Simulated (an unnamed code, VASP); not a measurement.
AlP: VASP beside the unnamed code

```xyz
4
Lattice="3.9393 0.0000 0.0000 -1.9696 3.4115 0.0000 0.0000 0.0000 6.4658" Properties=species:S:1:pos:R:3 pbc="T T T"
P     1.9696    1.1372    5.6571
P     0.0000    2.2743    2.4242
Al    1.9696    1.1372    3.2334
Al    0.0000    2.2743    0.0004
```

Change from the starting cell: volume scaled by 1.06.

Alike in both runs: task single point; functional PBE; k mesh 8 × 8 × 4; occupations fermi-dirac, width 0.05 eV; no spin polarisation.

|  | VASP | unnamed code |
| --- | --- | --- |
| version | VASP 6.6.1 | unnamed code |
| potentials or method | VASP PAW PBE potentials, release 64 (P, Al) | unnamed-code PAW |
| plane-wave cutoff (eV) | 520 | 420 |
| valence electrons in the cell | 16 | 16 |

The unnamed code gave:

| Item | Value |
| --- | --- |
| gap on the k mesh at the Fermi level (eV) | 1.99 |
| least direct gap on the mesh (eV) | 2.23 |
| pressure (GPa) | -3.0 |
| rms of the force components (eV/Å) | 0.005 |

Question: Which values does VASP return?

Answer: gap on the k mesh at the Fermi level (eV): 1.99; least direct gap on the mesh (eV): 2.22; pressure (GPa): -3.1; rms of the force components (eV/Å): 0.005.

Atom by atom the forces differ by 0.000 eV/Å (rms over components).

A k mesh can miss the band edges.

Run times:

- unnamed code: 3.6 s of wall time on 2 threads of an Intel Xeon at 2.7 GHz, started by `dft run input.yaml --threads 2 --pin off --max-ram 5120MiB --backend cpu --events-out ev --progress --plain --runs-dir out`.

Each run was timed once on a host shared with other jobs, which can slow it. A run may also have computed things that aren't shown. The unnamed code was a development build.
